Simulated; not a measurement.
## MgO: the change of energy above lowest point and pressure with volume scale

Results calculated with an electronic-structure code, not measured. Free energy against uniform scaling of the volume at fixed shape and fractions; periodic cell, basis, potentials, k mesh and filling as listed.

The cell before it is scaled or strained (space group P-6m2, No. 187):
```
CELL_PARAMETERS angstrom
2.93800 0.00000 0.00000
-1.46900 2.54440 0.00000
0.00000 0.00000 2.67970
ATOMIC_POSITIONS crystal
Mg 0.00000 0.00000 0.00000
O 0.33333 0.66667 0.50000
```

Settings of every row: functional PBEsol; dispersion none; potentials PAW; wave cutoff 420 eV; density cutoff 1680 eV; k mesh 12x12x8; k shift 0x0x0; occupations fixed; smearing width 0 eV; spin none.

Limits: the cell comes from a prototype or a list of computed structures and needn't be the stable phase.

| row | volume scale | V (Å³/atom) | energy above lowest point (meV/atom) | pressure (GPa) |
| --- | --- | --- | --- | --- |
| 1 | 0.92 | 9.215 | 14.1 | 9.03 |
| 2 | 0.9467 | 9.482 | 3.2 | 4.12 |
| 3 | 0.9733 | 9.749 | 0 | -0.15 |
| 4 | 1 | 10.016 | 3.5 | -3.87 |
| 5 | 1.0267 | 10.283 | 12.6 | -7.1 |
| 6 | 1.0533 | 10.55 | ? | ? |
| 7 | 1.08 | 10.817 | 45.5 | -12.35 |

Question: what energy above lowest point and pressure should row 6 give?

Worked fit of energy above lowest point. Take u = (V_r/V)^(2/3) − 1 with V_r = 9.8825 Å³ an atom, which is twice the finite (Eulerian) strain; such expansions in the strain, on which the Birch-Murnaghan equation of state is built, carry the rest volume and the bulk modulus. The shown rows have u = 0.04773, 0.02796, 0.00911, -0.00891, -0.02614, -0.05846. Least squares give energy above lowest point = 0.95 − 191.2 × u + 9765 × u² meV/atom; a straight line predicts inner rows, each left out in turn, worse (root mean square 11 against 0.065 meV/atom). The rows lie off it by 0.0, 0.0, 0.0, 0.1, 0.0, 0.0. Its lowest point lies at u = 0.0098, or V = 9.739 Å³ an atom, and the curvature there gives the bulk modulus at fixed shape and fractions, B = (4/9)(1 + u)² E″(u)/V = 146 GPa. Letting shape and atoms relax would as a rule lower it, by much in layered, chain or molecular crystals. The withheld row has u = -0.04264, so the fit gives 0.95 − 191.2 × (-0.04264) + 9765 × (-0.04264)² = 26.9 meV/atom.

The calculation gave 26.9 meV/atom. The fit meets it to the printed digit.

Worked fit of pressure. Take u = (V_r/V)^(2/3) − 1 with V_r = 9.8825 Å³ an atom, which is twice the finite (Eulerian) strain; such expansions in the strain, on which the Birch-Murnaghan equation of state is built, carry the rest volume and the bulk modulus. The shown rows have u = 0.04773, 0.02796, 0.00911, -0.00891, -0.02614, -0.05846. Least squares give pressure = −2.074 + 206.19 × u + 538.9 × u² + 320 × u³ GPa; a parabola predicts inner rows, each left out in turn, worse (root mean square 0.015 against 0.0022 GPa). All shown rows lie on it to the printed digit. The pressure vanishes at u = 0.0098, or V = 9.739 Å³ an atom, and there the bulk modulus at fixed shape and fractions is B = −V dP/dV = (2/3)(1 + u) dP/du = 146 GPa. Letting shape and atoms relax would as a rule lower it, by much in layered, chain or molecular crystals. The withheld row has u = -0.04264, so the fit gives −2.074 + 206.19 × (-0.04264) + 538.9 × (-0.04264)² + 320 × (-0.04264)³ = -9.91 GPa.

The calculation gave -9.91 GPa. The fit meets it to the printed digit.

Timing: 7 timed runs behind this (inputs of 2 atoms) took 1.6 to 1.8 s of wall time each (median 1.7 s), on one thread of Arm Neoverse V2. The hosts were shared, and the program was a development build.
